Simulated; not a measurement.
Runs of the program on Hf. It takes space group Fm-3m (No. 225, cubic). Conventional cell: a = 4.440 Å, b = 4.440 Å, c = 4.440 Å, α = 90.00°, β = 90.00°, γ = 90.00°. Hf (site symmetry m-3m) has 12 Hf at 3.14 Å as nearest neighbours. This isn't the form of Hf at room conditions, which is hcp.

```tsv
task	level	spin	cell	k mesh	cutoff (eV)	points for each segment of the path	gap on the mesh (eV)	pressure (GPa)	relaxed volume (Å³/atom)
relaxation of cell and atoms	PBEsol0	off	relaxed	5 × 5 × 5	420	-	none	0.0	22.04
relaxation of cell and atoms	PBE0	off	relaxed	5 × 5 × 5	420	-	none	0.0	22.71
relaxation of cell and atoms	HSE03	off	relaxed	5 × 5 × 5	420	-	none	0.0	(b)
single point	r2SCAN0	off	as given	5 × 5 × 5	500	-	none	4.1	-
band structure	HSEsol	off	as given	5 × 5 × 5	420	4	none	(c)	-
single point	r2SCANh	off	as given	5 × 5 × 5	500	-	none	3.1	-
relaxation of cell and atoms	HSEsol	off	relaxed	5 × 5 × 5	420	-	none	0.0	22.05
single point	PBE0	SOC, no magnetisation	as given	4 × 4 × 4	420	-	none	(a)	-
band structure	HSE06	off	as given	5 × 5 × 5	420	4	none	4.3	-
single point	HF	off	as given	5 × 5 × 5	420	-	none	20.9	-
relaxation of cell and atoms	HF	off	relaxed	5 × 5 × 5	420	-	none	0.0	25.47
single point	PBEsol0	off	as given	5 × 5 × 5	420	-	none	0.8	-
```

Alike in all rows: potentials or basis built-in PAW; smearing fermi-dirac 0.05 eV; the mesh is coarse, so values aren't converged.

Question: Fill in the values left out.

Answer: (a) 3.4; (b) 22.73; (c) 0.9.

Caveats: all runs use coarse meshes; the PAW data sets come from PBE, with cores solved anew for the run's functional, which leaves a small shift of forces and pressure; the thresholds are loose for stress (some runs); the plane-wave basis is chosen anew once the cell has moved, so the energies of steps on either side of that aren't comparable (some runs); spin-orbit coupling is left out, which moves the levels of the heavy elements (some runs); so large a pressure means that the cell lies far from this level's equilibrium, or that cutoff or potentials fall short (some runs); the volume moved by over 15 % (some runs); the volume moved by +16 % from the deposited cell, more than functionals usually miss (some runs).

A k mesh can miss the band edges, and rows without SOC leave out spin-orbit coupling on Hf.

A gap of «none» marks a metal or a gap under the smearing width.

Cost: 12 timed runs behind this needed 6.4 to 74 s of wall time each (median 22 s), on one NVIDIA H100 GPU, with 2 threads of AMD EPYC 7R13 (Zen 3). For example: r2SCANh single point, 6.4 s; PBEsol0 single point, 8.8 s; HSEsol band structure, 21 s; PBEsol0 cell relaxation, 26 s; PBE0 single point with spin-orbit coupling, 30 s; PBE0 cell relaxation, 74 s. This isn't a like-for-like benchmark. The hosts were shared with other jobs. The program was a development build.
